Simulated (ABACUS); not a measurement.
Runs of ABACUS 3.10.1 on TePb. The structure is cubic, space group Fm-3m (No. 225). The conventional cell has a = 6.462 Å, b = 6.462 Å, c = 6.462 Å, α = 90.00°, β = 90.00°, γ = 90.00°. Pb (site symmetry m-3m) is surrounded by 6 Te at 3.23 Å. Around Te (site symmetry m-3m) lie 6 Pb at 3.23 Å. 

```tsv
task	level	potentials or basis	cell	k mesh	cutoff (eV)	SCF threshold on the density	eigensolver	symmetry key	max steps of the relaxation	force threshold	mesh quality	gap on the mesh (eV)	pressure (GPa)	relaxed volume (Å³/atom)
relaxation of cell and atoms	TASK	SG15 ONCV 1.2 PBE, plane waves	relaxed	4 × 4 × 4	1306	1e-08	dav	1	60	0.01 eV/Å	coarse	-	0.0	(a)
relaxation of cell and atoms	r2SCAN	SG15 ONCV 1.2 PBE, plane waves	relaxed	4 × 4 × 4	1306	1e-08	dav	1	60	0.02 eV/Å	coarse	1.14	0.0	33.95
single point	r2SCAN	SG15 ONCV 1.2 PBE, DZP LCAO (the cutoffs set its grid)	as given	5 × 5 × 5	1361	1e-07	scalapack_gvx	1	-	-	not flagged	-	0.9	-
single point	rSCAN	SG15 ONCV 1.2 PBE, plane waves	as given	4 × 4 × 4	1306	1e-08	dav	1	-	-	coarse	1.10	(b)	-
relaxation of cell and atoms	LDA-PW92	PseudoDojo NC SR 0.4.1 LDA stringent, plane waves	relaxed	6 × 6 × 6	1401	1e-08	dav	1	60	0.005 eV/Å	not flagged	0.57	0.0	(c)
relaxation of cell and atoms	r2SCAN	SG15 ONCV 1.2 PBE, DZP LCAO (the cutoffs set its grid)	relaxed	5 × 5 × 5	1361	1e-07	genelpa	1	60	0.02 eV/Å	not flagged	-	0.0	34.37
single point	LDA-PW92	PseudoDojo NC SR 0.4.1 LDA stringent, plane waves	as given	6 × 6 × 6	1401	1e-08	dav	1	-	-	not flagged	0.65	-1.6	-
```

Alike in all rows: no spin polarisation; smearing fermi-dirac 0.05 eV.

**Question.** Estimate the missing entries.

**Answer.** (a) 233.03; (b) 0.4; (c) 32.51.

Caveats: some runs use coarse meshes; the potentials were made for another functional, which shifts forces and pressure (some runs); spin-orbit coupling is left out, which as a rule narrows the gap of such compounds by several tenths of an eV (some runs); the atomic orbitals were generated for these runs and aren't a published set (some runs); the basis of atomic orbitals isn't converged, which shifts pressures, moduli and gaps (some runs); the volume moved by over 15 % (some runs); the volume moved by +591 % from the deposited cell, more than functionals usually miss (some runs).

A k mesh can miss the band edges, and the runs leave out spin-orbit coupling on Pb, Te.

The runs don't all hold the same shells in valence.

Wall times with 2 atoms in the input: r2SCAN band structure, 17 s; LDA-PW92 band structure, 18 s; rSCAN band structure, 23 s; LDA-PW92 cell relaxation, 36 s; r2SCAN cell relaxation (2 runs), 41 to 45 s each; TASK cell relaxation, 14 min. They ran on 4 MPI ranks of AMD EPYC 9R14 (Zen 4) or Intel Xeon Platinum 8488C (Sapphire Rapids). Launch command: `OMP_NUM_THREADS=1 mpirun -np 4 abacus > log`. Each time covers all that its run computed. The hosts were shared with other jobs.
